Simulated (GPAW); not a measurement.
Pb:

```
Pb
1.0
     0.00000    2.47502    2.47502
     2.47502    0.00000    2.47502
     2.47502    2.47502    0.00000
Pb
1
Cartesian
  0.0000 0.0000 0.0000
```

```yaml
Program: GPAW 26.7.0
Task: relaxation of cell and atoms
Functional: PBEsol
Dispersion: D3(BJ)+ATM
Potentials_or_basis: PAW data sets generated in the run's folder for this functional
Cutoff: 600 eV
Basis: pw
k_mesh: 9 × 9 × 9
Occupations: fermi-dirac, width 0.05 eV
Spin: no spin polarisation
```

At the start: pressure -3.1 GPa; volume 30.32 Å³/atom.

Question: How do energy, volume and symmetry change on relaxing?

Answer: Over 4 steps the energy falls by 18.4 meV/atom and the volume is 28.49 Å³/atom (-6.0 %); space group Fm-3m (No. 225, to 0.05 Å).

The path:
```tsv
step	energy change (eV)	largest force (eV/Å)	pressure (GPa)	volume (Å³)
1	0.0000	0.0000	-3.07	30.32
2	-0.0117	0.0000	-1.96	29.58
3	-0.0183	0.0000	0.20	28.39
4	-0.0184	0.0000	-0.01	28.49
```

Final structure:
```
CELL_PARAMETERS angstrom
0.00000 2.42419 2.42419
2.42419 0.00000 2.42419
2.42419 2.42419 0.00000
ATOMIC_POSITIONS crystal
Pb 0.00000 0.00000 0.00000
```

The cell as given is a measured one (30.32 Å³/atom); PBEsol+D3(BJ)+ATM puts the equilibrium volume -6.0 % from it, thermal expansion not counted.

Caveat: the real-space grid changes only in steps as the cell moves; pairwise dispersion overbinds metals, which lowers pressure and volume.

Time and hardware: the GPAW run behind this took 17 s on one thread of Intel Xeon 6975P-C (Granite Rapids). The host was shared with other jobs.
